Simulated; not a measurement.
C:

```xyz
2
Lattice="2.1273 -1.2283 0.0000 2.1273 1.2283 0.0000 -1.3791 0.0000 3.5028" Properties=species:S:1:pos:R:3 pbc="T T T"
C    -0.6699    0.0000    3.5025
C     3.5455    0.0000    0.0003
```

This is a stacking variant of graphite.

Base run:

| Item | Value |
| --- | --- |
| Program | unnamed code |
| Functional | r2SCAN |
| Potentials or basis | all-electron LAPW, scalar-relativistic |
| Cutoff | 528 eV (chosen from the basis error) |
| Basis error allowed | 0.001 eV/atom |
| k mesh | 13 × 13 × 8 |
| Occupations | fermi-dirac, width 0.05 eV |
| Spin | no spin polarisation |

Its results: pressure -0.4 GPa; largest force 0.011 eV/Å.

Q: The run is repeated on the same cell with these changes: functional from r2SCAN to LDA. What comes out?

A: Pressure -4.1 GPa; largest force 0.004 eV/Å.

Cost: of two timed runs behind this (inputs of 2 atoms), the shorter took 83 s of wall time and the longer 88 s, on one thread of Intel Xeon at 2.5 GHz (Skylake/Cascade Lake). The hosts were shared with other jobs. The program was a development build.
